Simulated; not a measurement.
## ZrS: what symmetry allows forces and stress to be

```
CELL_PARAMETERS angstrom
3.58848 0.03550 -0.00969
0.03550 3.58848 -0.00969
-0.01723 -0.01723 6.46081
ATOMIC_POSITIONS crystal
Zr 0.01826 0.51826 0.18687
Zr 0.48983 0.98983 0.81465
S 0.00026 0.50026 0.69126
S 0.49164 0.99164 0.30722
```

Method: DFT PBEsol, scalar-relativistic, plane waves, PAW.

Plane waves to 420 eV, a k mesh through Γ of 10×10×6 on the computed 4-atom cell and Gaussian smearing (0.10 eV); no spin polarisation.

This distorted cell has space group Cm, with 2 operations.

Task: Without a calculation: in which directions can each atom feel a force?

Result: A force must be left unchanged by every operation that keeps its atom in place, so it lies in the space that those operations leave fixed. Atoms that the group maps onto each other feel forces of one size.
```csv
atom,site symmetry,operations at the site,equivalent to atom,allowed force (Cartesian)
Zr1,m,2,1,"in the plane normal to (0.71, -0.71, 0.00)"
Zr2,m,2,2,"in the plane normal to (0.71, -0.71, 0.00)"
S3,m,2,3,"in the plane normal to (0.71, -0.71, 0.00)"
S4,m,2,4,"in the plane normal to (0.71, -0.71, 0.00)"
```

That leaves 8 independent force components of 12, tied by 2 conditions that the forces sum to zero, so 6 remain. A relaxation in this cell that keeps the symmetry moves the atoms in these directions alone.

Task: And the stress tensor?

Result: It must be invariant under the point group, which leaves 4 independent components: xx = yy, yz = xz.

Task: Do the computed values obey this?

Result: Yes. Forces (eV/Å):
```
Zr1 -0.464 -0.464 -0.346
Zr2  0.152  0.152  0.287
S3  -0.157 -0.157  0.201
S4   0.469  0.469 -0.141
```

Stress (GPa, compression positive, xx yy zz yz xz xy): -12.62 -12.62 -13.25 1.13 1.13 -1.09. The program imposes the same operations on density, forces and stress, so this confirms the analysis and is no independent test of the calculation.

The PBEsol single point behind this (4 atoms in its input) took 15 s on one thread (processor not recorded). The program was a development build.
